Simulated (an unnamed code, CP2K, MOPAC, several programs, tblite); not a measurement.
Energy against volume for a 10-atom cell of Al2Se3 started from a crystallographic database, at fixed shape and fractional coordinates, computed by several methods (PBE and r2SCAN, where shown, with plane waves in the unnamed code); the cell shown is that of r2SCAN. With free coordinates or axes held, a curve is too stiff, and on another method's shape its minimum isn't the method's own volume. It is monoclinic, Cc (No. 9); a = 11.816 Å, b = 6.776 Å, c = 7.392 Å, β = 121.1° in the conventional setting, 25.35 Å³ an atom. Around Al lie 4 Se at 2.31–2.44 Å; around Al lie 4 Se at 2.32–2.45 Å; around Se lie 3 Al at 2.43–2.45 Å; around Se lie 2 Al at 2.31–2.32 Å. No spin polarisation and no zero-point or thermal motion. Energies count from each curve's lowest point; fits are third-order Birch-Murnaghan.

```
Al Se
1.0
     5.90792   -3.38796    0.00528
     5.90792    3.38796    0.00528
    -3.81935    0.00000    6.32841
Al Se
4 6
Direct
  0.63807 0.44529 0.12904
  0.44529 0.63807 0.62904
  0.26649 0.13464 0.11702
  0.13464 0.26649 0.61702
  0.58585 0.75738 0.01327
  0.75738 0.58585 0.51327
  0.90988 0.08671 0.98891
  0.08671 0.90988 0.48891
  0.24853 0.42696 0.00176
  0.42696 0.24853 0.50176
```

**Question.** PM7 (MOPAC), on the shape of the cell shown, as a cluster of 80 atoms at the zone centre, gives
```
V (Å³/atom)  E (meV/atom)
     22.306         59.01
     23.826          0.00
     25.347         11.00
     26.868         68.92
     28.389        155.01
```
What equilibrium volume and bulk modulus follow?

**Answer.** V₀ = 24.26 Å³ an atom and B₀ = 104 GPa.

**Question.** PBE/DZVP (CP2K), on the shape of the cell shown, gives

| V (Å³/atom) | E (meV/atom) |
| --- | --- |
| 22.306 | 128.87 |
| 23.826 | 39.97 |
| 25.347 | 1.45 |
| 26.868 | 0.00 |
| 28.389 | 25.82 |

What equilibrium volume and bulk modulus follow?

**Answer.** V₀ = 26.16 Å³ an atom and B₀ = 57 GPa.

PBE, on the shape of its own relaxed cell:
```csv
V (Å³/atom),E (meV/atom)
24.490,18.52
25.271,4.40
26.053,0.00
26.834,3.89
27.616,14.84
```
V₀ = 26.06 Å³ an atom and B₀ = 56 GPa.

GFN2-xTB (tblite), on the shape of the cell shown, as a cluster of 80 atoms at the zone centre:
```
V (Å³/atom)  E (meV/atom)
     22.306        126.28
     23.826         37.15
     25.347          0.00
     26.868          0.85
     28.389         12.93
```
The points scatter about a smooth fit, so no fit is quoted.

r2SCAN, on the shape of its own relaxed cell:
```csv
V (Å³/atom),E (meV/atom)
23.826,20.22
24.587,4.77
25.347,0.00
26.108,4.36
26.868,16.52
```
V₀ = 25.34 Å³ an atom and B₀ = 64 GPa.

Wall-clock times, where recorded: PBE single point in the unnamed code (5 runs, 10 atoms), 12 to 13 s each on 2 threads; r2SCAN single point in the unnamed code (5 runs, 10 atoms), 29 to 34 s each on 2 threads. They ran on Arm Neoverse V2. The times give a sense of scale, and aren't a controlled comparison. The hosts were shared, and the unnamed code was a development build.
